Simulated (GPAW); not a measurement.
Runs of GPAW 26.7.0 on TiO2. The structure is tetragonal, space group P4_2/mnm (No. 136). The conventional cell has a = 4.600 Å, b = 4.600 Å, c = 2.959 Å, α = 90.00°, β = 90.00°, γ = 90.00°. Ti (site symmetry mmm) is surrounded by 6 O at 1.95 to 1.98 Å. O (site symmetry m2m) has 3 Ti at 1.95 to 1.98 Å as nearest neighbours. The cell is a database's computed one.

```tsv
task	level	potentials or basis	cell	cutoff (eV)	eigensolver	band path	band points	optimizer	fmax	grid spacing	gap on the mesh (eV)	pressure (GPa)	relaxed volume (Å³/atom)	largest force (eV/Å)
band structure	revTPSS	GPAW PAW data sets (gpaw-data 1.2.1), pw	as given	800	davidson	GXMGZRAZ,XR,MA	100	-	-	-	2.01	3.0	-	0.05
relaxation of cell and atoms	SOGGA	PAW data sets generated in the run's folder for this functional, pw	relaxed	800	-	-	-	BFGS	0.02 eV/Å	-	1.85	0.1	10.36	-
relaxation of cell and atoms	revPBE+D3	the program's PAW data sets (release 1.2.1) made for this functional, pw	relaxed	800	-	-	-	FIRE	0.05 eV/Å	-	1.86	-0.1	(a)	0.02
band structure	PBE	GPAW PAW data sets (gpaw-data 1.2.1), fd	as given	-	-	GXMGZRAZ,XR,MA	100	-	-	0.16 Å	1.87	-	-	0.06
relaxation of cell and atoms	MS2	GPAW PAW data sets (gpaw-data 1.2.1), pw	relaxed	800	-	-	-	FIRE	0.02 eV/Å	-	2.25	0.0	10.48	-
band structure	vdW-DF-cx	GPAW PAW data sets (gpaw-data 1.2.1), pw	as given	800	-	GXMGZRAZ,XR,MA	100	-	-	-	1.85	-	-	0.05
band structure	WC	PAW data sets generated in the run's folder for this functional, pw	as given	800	-	GXMGZRAZ,XR,MA	80	-	-	-	1.84	-1.4	-	0.02
relaxation of cell and atoms	r2SCAN+D3(BJ)	GPAW PAW data sets (gpaw-data 1.2.1), pw	relaxed	800	-	-	-	BFGS	0.05 eV/Å	-	2.23	-0.2	(b)	0.03
relaxation of cell and atoms	PW91	PAW data sets generated in the run's folder for this functional, pw	relaxed	800	-	-	-	BFGS	0.05 eV/Å	-	1.85	0.1	10.65	0.03
band structure	GLLB-SC	the program's PAW data sets (release 1.2.1) made for this functional, pw	as given	800	-	GXMGZRAZ,XR,MA	80	-	-	-	3.78	-	-	-
band structure	OLYP	PAW data sets generated in the run's folder for this functional, pw	as given	800	davidson	GXMGZRAZ,XR,MA	60	-	-	-	1.90	7.1	-	0.06
```

Alike in all rows: no spin polarisation; k mesh 4 × 4 × 6; smearing fermi-dirac 0.05 eV.

Problem. Fill in the values left out.

Solution. (a) 10.64; (b) 10.39.

Caveats: the real-space grid changes only in steps as the cell moves (some runs); the PAW data sets were made with another functional, which shifts forces and pressure a little (some runs); the real-space grid adds noise to forces (some runs); the GLLB-SC gap is the Kohn-Sham gap of the path plus the derivative discontinuity (some runs); a model potential gives levels but no total energy (some runs).

A k mesh can miss the band edges.

Not every run made on this cell is shown here.

Cost: 11 timed runs behind this (inputs of 6 atoms) needed 2.1 to 24 min of wall time each (median 7.2 min), on one thread of various Arm Neoverse and Intel Xeon processors. Among them: WC band structure, 2.1 min; vdW-DF-cx band structure, 3 min; SOGGA cell relaxation, 5.9 min; revTPSS band structure, 7.3 min; r2SCAN+D3(BJ) cell relaxation, 11 min; MS2 cell relaxation, 24 min. Each time covers all that its run computed. The hosts were shared with other jobs.
